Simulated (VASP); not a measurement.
Set up this calculation in VASP 6.6.1, as the native input.

- Task: density of states
- Functional: PBEsol
- Potentials or basis: VASP PAW PBE potentials, release 64 (Te, Pd)
- Cutoff: 520 eV
- k mesh: 12 × 12 × 7
- Occupations: methfessel-paxton, width 0.1 eV
- Spin: no spin polarisation
- k mesh for the DOS: 18 × 18 × 11
- Occupations for the DOS: tetrahedron
- Further INCAR settings: ALGO = Fast; EDIFF = 1e-07; NBANDS = 24

TePd:

```
CELL_PARAMETERS angstrom
4.15887 0.00000 0.00000
-2.07944 3.60169 0.00000
0.00000 0.00000 5.61167
ATOMIC_POSITIONS crystal
Te 0.33333 0.66667 0.25000
Te 0.66667 0.33333 0.75000
Pd 0.00000 0.00000 0.00000
Pd 0.00000 0.00000 0.50000
```

These files were run (other wordings do the same):

POSCAR

```
TePd                                    
1.0
    4.1588737903     -0.0000000000      0.0000000000
   -2.0794368951      3.6016903535      0.0000000000
    0.0000000000     -0.0000000000      5.6116685359
  Te              Pd            
     2     2
Direct
     0.3333333332999970    0.6666666667000030    0.2500000000000000
     0.6666666667000030    0.3333333332999970    0.7500000000000000
     0.0000000000000000    0.0000000000000000    0.0000000000000000
     0.0000000000000000    0.0000000000000000    0.5000000000000000
```

INCAR.step1

```
SYSTEM = TePd
PREC = Accurate ; ENCUT = 520
EDIFF = 1E-7 ; ISMEAR = 1
SIGMA = 0.1 ; LREAL = .False.
LASPH = .True. ; NELM = 80
ALGO = Fast ; ISIF = 2
LWAVE = .False. ; LCHARG = .True.
LMAXMIX = 4 ; GGA = PS
NBANDS = 24 ; KPAR = 4
```

KPOINTS.step1

```
Automatic mesh
0
Gamma
  12 12 7
  0 0 0
```

INCAR.step2

```
SYSTEM = TePd
PREC = Accurate ; ENCUT = 520
EDIFF = 1E-7 ; ISMEAR = -5
SIGMA = 0.1 ; LREAL = .False.
LASPH = .True. ; NELM = 80
ALGO = Fast ; ISIF = 2
LWAVE = .False. ; LCHARG = .False.
LMAXMIX = 4 ; GGA = PS
LORBIT = 10 ; NBANDS = 24
KPAR = 4 ; NEDOS = 2001
ICHARG = 11
```

KPOINTS.step2

```
Automatic mesh
0
Gamma
  18 18 11
  0 0 0
```

Potentials or basis: VASP PAW PBE potentials, release 64 (Te, Pd).

Launch:

```bash
$ cat potpaw_PBE.64/Te/POTCAR potpaw_PBE.64/Pd/POTCAR > POTCAR
$ cp INCAR.step1 INCAR
$ cp KPOINTS.step1 KPOINTS
$ mpirun -np 4 vasp_std > vasp.out
$ cp INCAR.step2 INCAR
$ cp KPOINTS.step2 KPOINTS
$ mpirun -np 4 vasp_std > vasp.out
```

Results of the run:

```yaml
Valence_electrons_inside_the_program's_atomic_spheres: Te 3.31; Pd 9.52
```

It took 66 s on 4 MPI ranks on Intel(R) Xeon(R) Platinum 8559C (Emerald Rapids), with other jobs on the host, peak memory 0.48 GiB a rank.
